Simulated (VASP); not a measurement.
Wanted: the native input for a VASP 6.6.1 run.

* Task: relaxation of cell and atoms
* Functional: PBE
* Potentials or basis: VASP PAW PBE potentials, release 64 (Sc_sv, H)
* Cutoff: 600 eV
* k mesh: 8 × 8 × 8
* Occupations: gaussian, width 0.1 eV
* Spin: no spin polarisation
* Dipole correction: no
* Further INCAR settings: ALGO = Normal; EDIFF = 1e-07; IBRION = 2; EDIFFG = -0.05; NSW = 80; ISIF = 3

The structure of ScH lies in POSCAR:

```
ScH
1.0
    0.0000000000      2.1451067110      2.1451067110
    2.1451067110      0.0000000000      2.1451067110
    2.1451067110      2.1451067110      0.0000000000
Sc H
1 1
Direct
    0.0000000000      0.0000000000      0.0000000000
    0.5000000000      0.5000000000      0.5000000000
```

The cell comes from a database or a generator and needn't be the stable form of this composition.

The cell isn't the ideal one: Fe -> Sc on all its sites, in the parent's cell.

One way to write it, as run:

INCAR

```
PREC = Accurate ; ENCUT = 600
EDIFF = 1E-7 ; ISMEAR = 0
SIGMA = 0.1 ; LREAL = F
LASPH = T ; NELM = 100
ALGO = Normal ; ISIF = 3
LWAVE = F ; LCHARG = F
GGA = PE ; IBRION = 2
NSW = 80 ; EDIFFG = -0.05
```

KPOINTS

```
regular mesh
0
Gamma
  8 8 8
```

Potentials or basis: VASP PAW PBE potentials, release 64 (Sc_sv, H).

Run with:

```sh
$ cat potpaw_PBE.64/Sc_sv/POTCAR potpaw_PBE.64/H/POTCAR > POTCAR
$ mpirun -np 1 vasp_std > vasp.out
```

Results of the run:

* Relaxed volume: 11.76 Å³/atom
* Relaxed cell: a = 3.216 Å, b = 3.216 Å, c = 3.216 Å, α = 60.00°, β = 60.00°, γ = 60.00°
* Space group after relaxing (to 0.05 Å): Fm-3m (No. 225)
* Energy gained by relaxing: 93.8 meV/atom
* Ionic steps: 3
* Pressure after relaxing: -0.1 GPa
* Band gap on the k mesh: none (metal or under the smearing width)

Caveat: the volume moved by over 15 % at a fixed basis, so the end points are rough.

It took 11 s on 1 thread of AMD EPYC 9R45 96-Core Processor (Zen 5) (shared host), peak memory 0.12 GiB.
